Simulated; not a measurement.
## InBi: what symmetry allows forces and stress to be

```yaml
crystal:
  lattice:
    - [5.18256, 0.00000, 0.00000]
    - [0.00000, 5.18256, 0.00000]
    - [0.00000, 0.00000, 4.74475]
  atoms:
    - { symbol: In, position: [0.00000, 0.00000, 0.00623] }
    - { symbol: In, position: [0.50000, 0.50000, 0.00623] }
    - { symbol: Bi, position: [0.00000, 0.50000, 0.35135] }
    - { symbol: Bi, position: [0.50000, 0.00000, 0.63619] }
```

The calculation used an electronic-structure code, DFT PBE, scalar-relativistic, plane waves, PAW.

Settings: cutoff 420 eV, Γ-centred mesh 8×8×8 on the computed 4-atom cell, Gaussian smearing of 0.10 eV; no spin polarisation.

This distorted cell has space group P4mm, with 8 operations.

Problem. Without a calculation: in which directions can each atom feel a force?

Solution. A force must be left unchanged by every operation that keeps its atom in place, so it lies in the space that those operations leave fixed. Atoms that the group maps onto each other feel forces of one size.
```csv
atom,site symmetry,operations at the site,equivalent to atom,allowed force (Cartesian)
In1,2mm.,4,1,"along (0.00, 0.00, 1.00)"
In2,2mm.,4,1,"along (0.00, 0.00, 1.00)"
Bi3,4mm,8,3,"along (0.00, 0.00, 1.00)"
Bi4,4mm,8,4,"along (0.00, 0.00, 1.00)"
```

That leaves 3 independent force components of 12, tied by 1 condition that the forces sum to zero, so 2 remain. A relaxation in this cell that keeps the symmetry moves the atoms in these directions alone.

Problem. And the stress tensor?

Solution. It must be invariant under the point group, which leaves 2 independent components: yz, xz, xy vanish; xx = yy.

Problem. Do the computed values obey this?

Solution. Yes. Forces (eV/Å):
```
In1  0.000  0.000 -0.198
In2  0.000  0.000 -0.198
Bi3  0.000  0.000  0.785
Bi4  0.000  0.000 -0.389
```

Stress (GPa, compression positive, xx yy zz yz xz xy): -0.61 -0.61 2.11 0.00 0.00 0.00. The program imposes the same operations on density, forces and stress, so this confirms the analysis and is no independent test of the calculation.

Spin–orbit coupling is left out, which can shift energies with elements as heavy as these.

Run time: the PBE single point behind this (4 atoms in its input) took 51 s of wall time on one thread (processor not recorded). Command: `dft run input.yaml --threads 1 --pin off --max-ram 1331MiB --backend cpu --events-out ev --progress --plain --runs-dir out`. The program was a development build.
